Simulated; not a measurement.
**NbRh: equation of state with r2SCAN**

Crystal: NbRh.

```
CELL_PARAMETERS angstrom
4.51000 0.00000 0.00000
0.00000 2.81300 0.00000
0.00000 0.00000 4.80800
ATOMIC_POSITIONS crystal
Rh 0.75000 0.50000 0.32800
Rh 0.25000 0.50000 0.67200
Nb 0.75000 0.00000 0.81800
Nb 0.25000 0.00000 0.18200
```

```
Program             : unnamed code
Task                : equation of state
Functional          : r2SCAN
Potentials or basis : built-in PAW
Cutoff              : 500 eV
Density cutoff      : 2000 eV
k mesh              : 6 × 9 × 6
Occupations         : fermi-dirac, width 0.05 eV
Spin                : no spin polarisation
```

- Equilibrium volume: 15.65 Å³/atom
- Bulk modulus at fixed shape and positions: 234 GPa
- Pressure derivative of the bulk modulus: 4.4

Energy against volume, from the lowest point:
| volume (Å³/atom) | energy (meV/atom) |
| --- | --- |
| 14.334 | 94.29 |
| 14.639 | 53.42 |
| 14.944 | 24.89 |
| 15.249 | 7.45 |
| 15.554 | 0.00 |
| 15.859 | 1.56 |
| 16.164 | 11.21 |

All runs of the series together: 41 s on 2 threads of Intel(R) Xeon(R) 6975P-C (Granite Rapids), on a shared host.

Caveat: the cell was scaled at fixed shape and fractional positions, which overstates the stiffness of a crystal with free parameters, most of all of layers and chains; the PAW data sets were made with another functional, which shifts forces and pressure a little.
